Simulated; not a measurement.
## Ba on a Cd site in CdTe

Level of theory: DFT PBE, scalar-relativistic, plane waves, PAW. (420 eV cutoff, 2×2×2 k-mesh, shifted by half a step, Gaussian smearing of 0.01 eV, collinear spin in charge +1, -1 alone)

Host crystal, relaxed:

```
Cd Te
1.0
     0.00000    3.30963    3.30963
     3.30963    0.00000    3.30963
     3.30963    3.30963    0.00000
Cd Te
1 1
Direct
  0.00000 0.00000 0.00000
  0.25000 0.25000 0.25000
```

Supercell of 32 atoms, rows in host cell vectors: 3 -1 -1; -1 3 -1; -1 -1 3. Atoms relax at the host's cell, keeping the symmetry that the supercell leaves at the site. The cell is small, so energies carry finite-size errors of tenths of an eV. The host's Kohn–Sham gap is 0.58 eV. Atoms are taken from and returned to the elements' standard states. Charged cells are corrected for image charges with the computed static dielectric tensor (mean 12.6) and aligned with the host's potential at far atoms (alignment terms reach 0.21 eV; the program doubts the alignment in some charges, where it is up to 0.21 eV). No band-filling term is added, and the Fermi level counts from the host's valence band top.

Spin-orbit coupling is left out, which matters for the bands and energies of heavy elements.

Defect: Ba on a Cd site at (0.000, 0.000, 0.000) of the host cell.

Task: What is the formation energy of the neutral defect?

Result: -1.49 eV.

Task: Does the neutral defect carry a moment, and how do its surroundings relax?

Result: The neutral run had no spin polarisation, so a moment wasn't tested. The nearest neighbours before are 4 Te at 2.87 Å; after relaxation the atoms near the site are 4 Te at 3.28 Å; the largest move is 0.41 Å.

Task: Charges +1, 0, -1 were computed. Which is stable where in the gap?

Result: Among the charges computed the stable one is 0 at the valence band top and stays so across the gap. In charge +1, -1 the extra carrier would gain by moving to a band edge of the host, so it isn't bound in the gap. In charge +1, -1 the cell has partly filled bands: a level of the defect may be part filled, the carrier may sit in the host's bands, or levels may cross between the k points, so transitions that involve it are doubtful. Levels between neighbouring charges: (+1/0) -0.32 eV, (0/-1) 1.97 eV.

Cost: 7 of the runs behind this needed 3.5 s to 2.2 min of wall time each (median 12 s), on 1 to 4 threads of Intel Xeon 6975P-C (Granite Rapids), where recorded. Of these: PBE single point, 12 s on 4 threads; PBE relaxation (3 runs), 95 s to 2.2 min each on 4 threads. Launch command of the longest: `dft run input.yaml --threads 4 --pin off --max-ram 10240MiB --backend cpu --events-out ev --progress --plain --runs-dir out`. Each time covers all that its run computed. Some machines were shared, so the times are rough. The program was a development build.
